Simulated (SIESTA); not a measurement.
GdS:

```
Gd S
1.0
     0.00000    2.79560    2.79560
     2.79560    0.00000    2.79560
     2.79560    2.79560    0.00000
Gd S
1 1
Direct
  0.00000 0.00000 0.00000
  0.50000 0.50000 0.50000
```

The cell comes from a database or a generator and needn't be the stable form of this composition.

```yaml
Program: SIESTA 5.4.2
Task: single point
Functional: PBE
Potentials_or_basis: PseudoDojo 0.4 standard with PseudoDojo 3+ lanthanides (4f in the core) (PBE files)
Basis: DZP (energy shift 0.002 Ry; radii capped at 9.5 bohr)
Grid_cutoff: 800 Ry
Energy_shift: 0.002 Ry
k_mesh: 8 × 8 × 8
Occupations: fermi-dirac, width 0.05 eV
Spin: collinear spin, ferromagnetic start
Starting_moments: "[7.0, 0.0] μB"
```

On this cell: pressure 1.2 GPa; largest force zero by symmetry; net moment 0.00 μB per cell; band gap on the k mesh none (metal or under the smearing width).

The same run follows on a disturbed copy (atoms moved at random, drawn with an rms of 0.05 Å):

```
CELL_PARAMETERS angstrom
0.00000 2.79560 2.79560
2.79560 0.00000 2.79560
2.79560 2.79560 0.00000
ATOMIC_POSITIONS crystal
Gd 0.99187 0.98908 0.01195
S 0.49044 0.49300 0.50811
```

Task: What changes?

Result: The energy (extrapolated to zero smearing) moves by +0.5 meV/atom; pressure 1.2 GPa; largest force 0.124 eV/Å; net moment 0.00 μB per cell; band gap on the k mesh none (metal or under the smearing width).

Forces in eV/Å, atoms in the order of the input:
```
Gd   0.001 -0.112  0.053
S   -0.002  0.112 -0.053
```

Caveats: semicore shells carry a single zeta, which can move pressures by several GPa and volumes by a few percent; spin-orbit coupling is left out, which moves the levels of the heavy elements; the 4f electrons are frozen in the core as for a trivalent ion, so they carry no moment and show no levels; the basis of atomic orbitals isn't converged, which shifts pressures, moduli and gaps.

Two timed runs behind this (PBE single point; inputs of 2 atoms) needed 2.9 min of wall time each, on one thread of Arm Neoverse V1. Launch command: `siesta GdS.fdf > GdS.out 2>&1`. The hosts were shared, so the times are rough.
